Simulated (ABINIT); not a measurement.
**BeSe: band structure with TB-mBJ**

The system is BeSe.

```
Se Be
1.0
     0.00000    2.53500    2.53500
     2.53500    0.00000    2.53500
     2.53500    2.53500    0.00000
Se Be
1 1
Cartesian
  3.8025 3.8025 3.8025
  0.0000 0.0000 0.0000
```

| Quantity | Value |
| --- | --- |
| Program | ABINIT 10.8.3 (patched build) |
| Task | band structure |
| Functional | TB-mBJ |
| Potentials or basis | JTH PAW LDA v2.0 |
| Cutoff | 626 eV |
| k mesh | 9 × 9 × 9 |
| Occupations | fermi-dirac, width 0.05 eV |
| Spin | no spin polarisation |
| Fine-grid cutoff | 1224.51 eV |

The band gap on the k mesh is 3.59 eV, indirect (least direct gap 5.81 eV), the band gap along the path is 3.52 eV, indirect (least direct gap 5.77 eV) and the valence electrons inside the program's atomic spheres are Se 4.21; Be 2.50.

Levels at the corners of the path, in eV from the valence-band top:
```tsv
point	band 3	band 4	band 5	band 6	band 7	band 8
Γ	0.00	0.00	0.00	5.81	5.81	5.81
X	-5.09	-2.62	-2.62	3.52	4.81	13.35
W	-4.44	-3.74	-3.19	6.94	8.16	8.38
K	-4.67	-3.93	-2.18	4.57	7.62	10.91
Γ	0.00	0.00	0.00	5.81	5.81	5.81
L	-5.67	-1.05	-1.05	5.29	6.72	6.72
U	-4.67	-3.93	-2.18	4.57	7.62	10.91
W	-4.44	-3.74	-3.19	6.94	8.16	8.38
L	-5.67	-1.05	-1.05	5.29	6.72	6.72
K	-4.67	-3.93	-2.18	4.57	7.62	10.91
```

It took 3.7 min on 1 thread of Arm Neoverse V2, with other jobs on the host, peak memory 0.16 GiB.

Caveat: the constant c of TB-mBJ comes from the pseudo density here, which moves gaps by up to 0.3 eV between sets of potentials.
